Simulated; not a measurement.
Input of a run:

input.yaml

```yaml
crystal:
  lattice:
    - [0.0, 3.123988, 3.123988]
    - [3.123988, 0.0, 3.123988]
    - [3.123988, 3.123988, 0.0]
  atoms:
    - { symbol: Ag, position: [0.25, 0.25, 0.25] }
    - { symbol: Ag, position: [0.75, 0.75, 0.75] }
    - { symbol: S, position: [0.0, 0.0, 0.0] }
hamiltonian:
  xc: lda
  pseudopotentials: { kind: paw }
kpoints:
  mp_grid: { grid: [5, 5, 5] }
scf:
  occupations: { method: fermi_dirac, width: 0.05 }
output:
  forces: true
  stress: true
elastic:
  mode: relaxed_ion
  stencil: two_point
```

Potentials or basis: built-in PAW.

The run is started by

```bash
$ dft run input.yaml --threads 2 --pin off --max-ram 5632MiB --backend cpu --events-out ev --progress --plain --runs-dir out
```

(1) What does it give for the elastic constants C11, C12, C44?

(2) What does it give for the Voigt bulk modulus?

(3) Predict the pressure.

## Answers

(1) 52, 48, 9 GPa.

(2) 49 GPa.

(3) -7.9 GPa.

Caveat: the cell is more than 3 GPa from zero pressure, which shifts response properties; elastic constants of metals need much finer meshes, so these are rough; the PAW data sets come from PBE, with cores solved anew for the run's functional, which leaves a small shift of forces and pressure.

Timing: the LDA elastic-constant run behind this (3 atoms in its input) took 9.5 s (wall time) on 2 threads of Intel Xeon Platinum 8175M (Skylake/Cascade Lake), with a peak memory of 0.42 GiB. The host was shared, and the program was a development build.
